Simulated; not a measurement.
Input of a run:

input.yaml

```yaml
crystal:
  lattice:
    - [3.95410139, 0.0, 0.0]
    - [0.0, 3.95410139, 0.0]
    - [0.0, 0.0, 14.05057958]
  atoms:
    - { symbol: Bi, position: [0.0, 0.5, 0.41090686] }
    - { symbol: Bi, position: [0.5, 0.0, 0.58909314] }
    - { symbol: Bi, position: [0.5, 0.0, 0.13350417] }
    - { symbol: Bi, position: [0.0, 0.5, 0.86649583] }
    - { symbol: S, position: [0.5, 0.0, 0.31251248] }
    - { symbol: S, position: [0.0, 0.5, 0.68748752] }
    - { symbol: S, position: [0.0, 0.5, 0.10568659] }
    - { symbol: S, position: [0.5, 0.0, 0.89431341] }
    - { symbol: O, position: [0.5, 0.5, 0.5] }
    - { symbol: O, position: [0.0, 0.0, 0.5] }
hamiltonian:
  xc: pbesol
  pseudopotentials: { kind: paw }
kpoints:
  mp_grid: { grid: [7, 7, 2] }
  band_path:
    path:
      - [[0.0, 0.0, 0.0], [0.0, 0.5, 0.0], [0.5, 0.5, 0.0], [0.0, 0.0, 0.0], [0.0, 0.0, 0.5], [0.0, 0.5, 0.5], [0.5, 0.5, 0.5], [0.0, 0.0, 0.5]]
      - [[0.0, 0.5, 0.0], [0.0, 0.5, 0.5]]
      - [[0.5, 0.5, 0.0], [0.5, 0.5, 0.5]]
    npoints: 10
scf:
  occupations: { method: fermi_dirac, width: 0.05 }
  n_extra_bands: 25
output:
  forces: true
  stress: true
  eigenvalues: true
  fatbands: false
```

Potentials or basis: built-in PAW.

The run is started by

```bash
$ dft run input.yaml --threads 4 --pin off --max-ram 11264MiB --backend cpu --events-out ev --progress --plain --runs-dir out
```

(1) What does it give for the band gap on the k mesh?

(2) Predict the band gap along the path.

(3) Predict the largest force.

Answers

(1) 1.09 eV, direct.

(2) 0.93 eV, direct.

(3) 0.131 eV/Å.

Caveat: the k mesh misses the band edges, so the gap on the mesh is wider than the one along the path; spin-orbit coupling is left out, which as a rule narrows the gap of such compounds by several tenths of an eV; the PAW data sets come from PBE, with cores solved anew for the run's functional, which leaves a small shift of forces and pressure.

Cost: the PBEsol band structure behind this (10 atoms in its input) took 8.4 s (wall time) on 4 threads of Intel Xeon 6975P-C (Granite Rapids), with a peak memory of 1.1 GiB. The host was shared, so the time is rough. The program was a development build.
